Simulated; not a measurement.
Here is a calculation.

The input input.yaml:

```yaml
crystal:
  lattice:
    - [4.25, -1.584, 0.0]
    - [4.25, 1.584, 0.0]
    - [-3.6613405039, 0.0, 6.5065921737]
  atoms:
    - { symbol: W, position: [0.1582, 0.1582, 0.7065] }
    - { symbol: W, position: [0.8418, 0.8418, 0.2935] }
    - { symbol: P, position: [0.4012, 0.4012, 0.6032] }
    - { symbol: P, position: [0.5988, 0.5988, 0.3968] }
    - { symbol: P, position: [0.862, 0.862, 0.9759] }
    - { symbol: P, position: [0.138, 0.138, 0.0241] }
hamiltonian:
  xc: lda
  pseudopotentials: { kind: paw }
kpoints:
  mp_grid: { grid: [9, 9, 4] }
  band_path:
    path:
      - [[0.5, 0.5, -0.5], [0.0, 0.0, 0.0], [0.0, 0.0, 0.5]]
      - [[0.5, 0.5, 0.0], [0.0, 0.0, 0.0], [0.0, -0.5, 0.0]]
      - [[0.5, 0.0, -0.5], [0.0, 0.0, 0.0], [0.0, -0.5, 0.5]]
      - [[0.5, 0.0, 0.0], [0.0, 0.0, 0.0]]
    npoints: 14
scf:
  occupations: { method: fermi_dirac, width: 0.05 }
  n_extra_bands: 15
output:
  forces: true
  stress: true
  eigenvalues: true
  fatbands: true
```

Potentials or basis: built-in PAW.

The run is started by

```bash
$ dft run input.yaml --threads 2 --pin off --max-ram 5632MiB --backend cpu --events-out ev --progress --plain --runs-dir out
```

Task: Predict the band gap on the k mesh.

Result: None (metal or under the smearing width).

Task: Predict the largest force.

Result: 0.179 eV/Å.

Forces on the atoms (eV/Å):
```
W   -0.041  0.000 -0.035
W    0.041  0.000  0.035
P    0.036  0.000 -0.175
P   -0.036  0.000  0.175
P   -0.121  0.000 -0.106
P    0.121  0.000  0.106
```

Caveat: spin-orbit coupling is left out, which moves the levels of the heavy elements; the PAW data sets come from PBE, with cores solved anew for the run's functional, which leaves a small shift of forces and pressure.

A run of the LDA band structure behind this (6 atoms in its input) needed 12 s of wall time on 2 threads of Arm Neoverse V2, with a peak memory of 0.5 GiB. The host was shared, so the time is rough. The program was a development build.
